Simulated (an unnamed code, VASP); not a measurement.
**One calculation of Ag2O, two programs**

The input INCAR:

```
PREC = Accurate ; ENCUT = 520
EDIFF = 1E-7 ; ISMEAR = -1
SIGMA = 0.05 ; LREAL = False
LASPH = True ; NELM = 100
ALGO = Normal ; ISIF = 2
LWAVE = False ; LCHARG = False
GGA = PE ; NBANDS = 21
```

Contents of KPOINTS:

```
regular mesh
0
Gamma
  10 10 6
```

The input POSCAR:

```
Ag2O
1.0
    3.1498277973      0.0000000000      0.0000000000
   -1.5749138986      2.7278308900      0.0000000000
    0.0000000000      0.0000000000      4.8867113439
Ag O
2 1
Direct
    0.3333333333      0.6666666667      0.7126210000
    0.6666666667      0.3333333333      0.2873790000
    0.0000000000      0.0000000000      0.0000000000
```

input.yaml

```yaml
crystal:
  lattice:
    - [3.1498277973, 0.0, 0.0]
    - [-1.5749138986, 2.72783089, 0.0]
    - [0.0, 0.0, 4.8867113439]
  atoms:
    - { symbol: Ag, position: [0.3333333333, 0.6666666667, 0.712621] }
    - { symbol: Ag, position: [0.6666666667, 0.3333333333, 0.287379] }
    - { symbol: O, position: [0.0, 0.0, 0.0] }
hamiltonian:
  xc: pbe
  pseudopotentials: { kind: paw }
kpoints:
  mp_grid: { grid: [10, 10, 6] }
scf:
  occupations: { method: fermi_dirac, width: 0.05 }
output:
  forces: true
  stress: true
  eigenvalues: true
```

Change from the starting cell: volume scaled by 0.94.

Alike in both runs: task single point; functional PBE; k mesh 10 × 10 × 6; occupations fermi-dirac, width 0.05 eV; no spin polarisation.

|  | VASP | unnamed code |
| --- | --- | --- |
| version | VASP 6.6.1 | unnamed code |
| potentials or method | VASP PAW PBE potentials, release 64 (Ag, O) | unnamed-code PAW |
| plane-wave cutoff (eV) | 520 | 420 |
| valence electrons in the cell | 28 | 44 |

The unnamed code gave:

- gap on the k mesh at the Fermi level (eV): none
- pressure (GPa): 6.2
- largest component of the traceless stress (GPa): 1.23
- rms of the force components (eV/Å): 0.115

Question: Which values does VASP return?

Answer: gap on the k mesh at the Fermi level (eV): none; pressure (GPa): 6.0; largest component of the traceless stress (GPa): 1.16; rms of the force components (eV/Å): 0.110.

Atom by atom the forces differ by 0.005 eV/Å (rms over components). A gap of «none» marks a metal or a gap that the smearing closes. The two sets of potentials don't hold the same shells in valence.

Caveats: the pressure holds a Pulay correction of +0.3 GPa for the finite cutoff (unnamed code).

Run times:

- unnamed code: 1.9 s of wall time on 2 threads of an Arm Neoverse V1, started by `dft run input.yaml --threads 2 --pin off --max-ram 5120MiB --backend cpu --events-out ev --progress --plain --runs-dir out`.

Each run was timed once on a host shared with other jobs, which can slow it. A run may also have computed things that aren't shown. The unnamed code was a development build. These times show the scale of the cost.
